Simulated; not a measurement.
**What moves the pressure of Ta?**

```xyz
1
Lattice="-1.6513 1.6513 1.6513 1.6513 -1.6513 1.6513 1.6513 1.6513 -1.6513" Properties=species:S:1:pos:R:3 pbc="T T T"
Ta    0.0000    0.0000    0.0000
```

The cell is COD entry 1541266, as deposited and not checked against the literature; nothing was relaxed.

Theory: DFT, PBE, all-electron LAPW, scalar-relativistic.

Sampling and basis: a Γ-centred 17×17×17 k mesh, Fermi–Dirac smearing of 0.08 eV, basis error target 0.5 meV/atom, no spin polarisation.

Spin–orbit coupling is off unless a change turns it on.

In this reference run the pressure is 3.1 GPa (positive in compression). Each change below is made alone, on the same k mesh, with fractional coordinates held unless an atom is moved; x, y and z are the Cartesian axes.

Problem. One change shifts the pressure by +6.9 GPa. Which?
A. volume scaled by 1.02
B. functional r2scan
C. no relativity
D. volume scaled by 0.99
E. functional lda
F. equal xy, yz and zx engineering shear strains of +2 %

Solution. C. The others give: functional lda, -12.1 GPa; functional r2scan, -2.7 GPa; volume scaled by 1.02, -3.9 GPa; volume scaled by 0.99, +2.1 GPa; equal xy, yz and zx engineering shear strains of +2 %, +0.2 GPa.

Time and hardware: 7 timed runs behind this needed 21 to 46 s of wall time each (median 24 s), on one thread of Intel Xeon Platinum 8375C (Ice Lake) or Intel Xeon Platinum 8488C (Sapphire Rapids), where recorded. Some hosts were shared, and the program was a development build.
